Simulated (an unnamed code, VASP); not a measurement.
## Two plane-wave programs on BN

Contents of INCAR:

```
PREC     = Accurate       # precision mode
ENCUT    = 630            # plane-wave cutoff, eV
EDIFF    = 1E-6           # SCF threshold, eV
ISMEAR   = -1             # smearing method
SIGMA    = 0.05           # smearing width, eV
LREAL    = False          # projectors in reciprocal space
LASPH    = True           # aspherical terms in the spheres
NELM     = 80             # most SCF steps
ALGO     = Normal         # electronic algorithm
ISIF     = 3              # what is computed and relaxed
LWAVE    = False          # write WAVECAR
LCHARG   = False          # write CHGCAR
GGA      = PE             # functional
IBRION   = 2              # ionic algorithm
NSW      = 40             # ionic steps
EDIFFG   = -0.01          # ionic threshold
```

KPOINTS

```
regular mesh
0
Gamma
  12 12 12
```

Contents of POSCAR:

```
BN
1.0
    1.2511217832      0.7223354983      3.3729344033
   -1.2511217832      0.7223354983      3.3729344033
    0.0000000000     -1.4446709966      3.3729344033
N B
1 1
Direct
    0.6672382000      0.6672382000      0.6672382000
    0.0003288000      0.0003288000      0.0003288000
```

input.yaml

```yaml
crystal:
  lattice:
    - [1.2511217832, 0.7223354983, 3.3729344033]
    - [-1.2511217832, 0.7223354983, 3.3729344033]
    - [0.0, -1.4446709966, 3.3729344033]
  atoms:
    - { symbol: "N", position: [0.6672382, 0.6672382, 0.6672382] }
    - { symbol: B, position: [0.0003288, 0.0003288, 0.0003288] }
hamiltonian:
  xc: pbe
  pseudopotentials: { kind: paw }
kpoints:
  mp_grid: { grid: [12, 12, 12] }
scf:
  occupations: { method: fermi_dirac, width: 0.05 }
output:
  forces: true
  stress: true
  eigenvalues: true
  write_density: true
  write_potential: true
  elf: true
  volumetric_format: npy
relax:
  f_tol: 0.01
  max_steps: 40
  cell: { stress_tol: 0.05 }
```

The cell is a database's computed one.

Alike in both runs: task relaxation of cell and atoms; functional PBE; k mesh 12 × 12 × 12; occupations fermi-dirac, width 0.05 eV; no spin polarisation.

|  | VASP | unnamed code |
| --- | --- | --- |
| version | VASP 6.6.1 | unnamed code |
| potentials or method | VASP PAW PBE potentials, release 64 (N_GW, B_GW) | unnamed-code PAW |
| plane-wave cutoff (eV) | 630 | 420 |
| valence electrons in the cell | 8 | 8 |

The unnamed code gave:

```
gap on the k mesh at the Fermi level, each at its own relaxed structure (eV) : 4.39
relaxed volume (Å³/atom)                                                     : 11.42
relaxed cell length with the largest relative difference (Å)                 : 4.424
energy change over the relaxation (meV/atom)                                 : -11
```

Q: What did VASP give for the same quantities?

A: gap on the k mesh at the Fermi level, each at its own relaxed structure (eV): 4.50; relaxed volume (Å³/atom): 10.59; relaxed cell length with the largest relative difference (Å): 4.141; energy change over the relaxation (meV/atom): -9.

One of these differences is far larger than is usual between the two programs; its cause wasn't traced.

Caveats: the volume moved by over 15 %; the plane-wave basis is chosen anew once the cell has moved, so the energies of steps on either side of that aren't comparable (unnamed code); the pressure holds a Pulay correction of +0.5 GPa for the finite cutoff (unnamed code). As with any semilocal functional, this PBE gap is likely too small. A k mesh can miss the band edges.

Run times:

|  | VASP | unnamed code |
| --- | --- | --- |
| wall time | not given | 67 s |
| run on | 1 core | 2 threads |
| processor | Intel Xeon Platinum 8259CL (Skylake/Cascade Lake) | Arm Neoverse V1 |
| launch command | `mpirun -np 1 vasp_std > vasp.out` | `dft run input.yaml --threads 2 --pin off --max-ram 5632MiB --backend cpu --events-out ev --progress --plain --runs-dir out` |

Each time is that of a single run on a host shared with other jobs, which can slow it. The unnamed code's time covers its whole relaxation, of 25 steps. The unnamed code was a development build. These times show the scale of the cost.
